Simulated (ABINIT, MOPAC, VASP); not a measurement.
**TaF3: equilibrium volume by level of theory**

```
CELL_PARAMETERS angstrom
3.90120 0.00000 0.00000
0.00000 3.90120 0.00000
0.00000 0.00000 3.90120
ATOMIC_POSITIONS crystal
Ta 0.00000 0.00000 0.00000
F 0.00000 0.00000 0.50000
F 0.00000 0.50000 0.00000
F 0.50000 0.00000 0.00000
```

| rung | level | program and potentials | cutoff (eV) | k mesh | smearing | task | equilibrium volume (Å³/atom) | notes |
| --- | --- | --- | --- | --- | --- | --- | --- | --- |
| tight binding or semi-empirical | PM7 | MOPAC, the method's own minimal valence basis | - | 1 × 1 × 1 | none | equation of state | 14.63 | coarse mesh; Γ point of a 2 × 2 × 2 supercell |
| LDA | LDA | ABINIT, PseudoDojo NC SR LDA v0.4.1 standard | 1143 | 5 × 5 × 5 | fermi-dirac 0.05 | relaxation of cell and atoms | 16.17 | 8.5 valence electrons an atom on average |
| LDA | LDA | VASP, LDA PAW files F, Ta_pv, 600 eV | 600 | 5 × 5 × 5 | fermi-dirac 0.05 | relaxation of cell and atoms | 16.44 | 8 valence electrons an atom on average |
| GGA | PBEsol | ABINIT, PseudoDojo NC SR PBEsol v0.4.1 standard | 1143 | 5 × 5 × 5 | fermi-dirac 0.05 | relaxation of cell and atoms | 16.81 | 8.5 valence electrons an atom on average |
| GGA | PBEsol | VASP, PBE PAW files F, Ta_pv, 600 eV | 600 | 5 × 5 × 5 | fermi-dirac 0.05 | relaxation of cell and atoms | 16.94 | potentials made for PBE; 8 valence electrons an atom on average |
| meta-GGA | SCAN | VASP, PBE PAW files F, Ta_pv, 600 eV | 600 | 5 × 5 × 5 | fermi-dirac 0.05 | relaxation of cell and atoms | 16.92 | potentials made for PBE; 8 valence electrons an atom on average |

All rows: no spin polarisation. Smearing widths are in eV. For a metal such meshes aren't converged. Meshes differ between rows, which moves values too. Meshes are those of the run's cell of 4 atoms unless a note names another. Relaxations start from the cell shown or near it and stop with a little pressure left. Runs on faulty files, with rough fits or with known faults for this quantity aren't shown. No row holds spin-orbit coupling.

By rung: LDA 16.17 to 16.44; GGA 16.81 to 16.94; meta-GGA 16.92; tight binding or semi-empirical on coarse meshes 14.63 (Å³/atom).

Wall times: LDA cell relaxation in ABINIT (4 atoms), 3.6 min on one thread; PBEsol cell relaxation in ABINIT (4 atoms), 4.8 min on one thread. They ran on various AMD EPYC and Arm Neoverse processors. The hosts were shared with other jobs, which can slow a run.
